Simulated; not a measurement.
## Troubleshooting: Ca$_{2}$NiN$_{2}$

System: Ca$_{2}$NiN$_{2}$, a measured crystal structure (space group I4/mmm); the cell holds 5 atoms. Source: COD entry 7129000; it may be a high-temperature, high-pressure or metastable form.

Method: DFT, PBE, PAW, plane waves, scalar-relativistic in a development build ahead of 0.2.0.

```yaml
crystal:
  lattice:
    - [-1.78603, 1.78603, 6.09726]
    - [1.78603, -1.78603, 6.09726]
    - [1.78603, 1.78603, -6.09726]
  atoms:
    - { symbol: Ni, position: [0.0, 0.0, 0.0], spin: 2.0 }
    - { symbol: Ca, position: [0.34681, 0.34681, 0.0] }
    - { symbol: Ca, position: [0.65319, 0.65319, 0.0] }
    - { symbol: "N", position: [0.14331, 0.14331, 0.0] }
    - { symbol: "N", position: [0.85669, 0.85669, 0.0] }
magnetization:
  spin_polarized: true
hamiltonian:
  xc: pbe
  pseudopotentials: { kind: paw }
basis:
  ecutwfc: 420
kpoints:
  mp_grid: { grid: [6, 6, 7] }
scf:
  occupations: { method: gaussian, width: 0.05 }
  lower_state_search: "off"
  algorithm: density_mixing
  max_iter: 50
  mixing: { algorithm: anderson, ndim: 1, beta: 1.0, preconditioner: kerker }
output:
  forces: true
  stress: true
```

The starting density is a sum of atomic densities.

With one magnetic atom in the cell its copies can only be parallel; orders in a larger cell may lie lower. Only one magnetic start was run, with no search, so the state need not be the lowest.

It took 90 s on 2 threads of Intel(R) Xeon(R) Platinum 8488C (shared host), peak memory 0.56 GiB.

```csv
iteration,Harris–Foulkes energy + 10247 (eV),largest residual (eV),M (μB),absolute moment (μB)
1,0.4606,2.04e+01,2.01,2.30
2,-16.5806,9.19e+01,0.64,0.72
3,-161.4812,8.97e+02,0.13,0.31
4,-500.8369,1.05e+03,0.43,0.48
5,-627.6950,1.38e+03,0.06,0.33
6,-754.1028,1.40e+03,0.32,0.37
9,-745.4834,1.47e+03,0.14,0.50
10,-802.2930,1.47e+03,0.38,0.43
14,-801.2528,1.46e+03,0.54,0.60
19,-736.4699,1.46e+03,0.75,1.52
23,-729.3139,1.45e+03,1.15,2.22
28,-792.6596,1.46e+03,1.09,1.28
32,-808.0320,1.47e+03,0.03,0.05
37,-750.3906,1.47e+03,0.00,0.00
41,-750.3902,1.47e+03,0.00,0.00
46,-808.2525,1.47e+03,0.00,0.00
47,-750.3998,1.47e+03,0.00,0.00
48,-808.2571,1.47e+03,0.00,0.00
49,-750.4559,1.47e+03,0.00,0.00
50,-808.2585,1.47e+03,0.00,0.00
```

The run ends with: did not converge after 50 iterations: dr2 = 1.47e3 (threshold 1.00e-7), under the density mixer `anderson`; [...]

**Question.** Diagnose the failure and say what to change.

**Answer.** The run falls into a cycle of 2 steps and the residual stays around 1e+03 eV: the energy estimate swings by 58 eV, as each step overshoots and the next one undoes it. The setting at fault is “linear mixing, β 1.0, Kerker”: with the default settings (MSR1 mixing, preconditioner Kerker) the same cell converges in 15 iterations, spin-polarised, site moments Ni1 0.98, N4 0.26, N5 0.26 μB, total 1.93 μB per cell, no gap on the k-mesh. Simple mixing is stable only while β stays under 2 divided by the largest eigenvalue of the (preconditioned) dielectric matrix; here it overshoots. Changes that cure it: mixing history raised to 8 (25 iterations); a switch to direct minimisation allowed after 20 iterations, with a limit of 100 (60 iterations). Makes the iteration stable but too slow for the limit: β lowered to 0.25 (not converged after 50 iterations). No help: preconditioner removed (cycles, last residual 3e+04 eV).
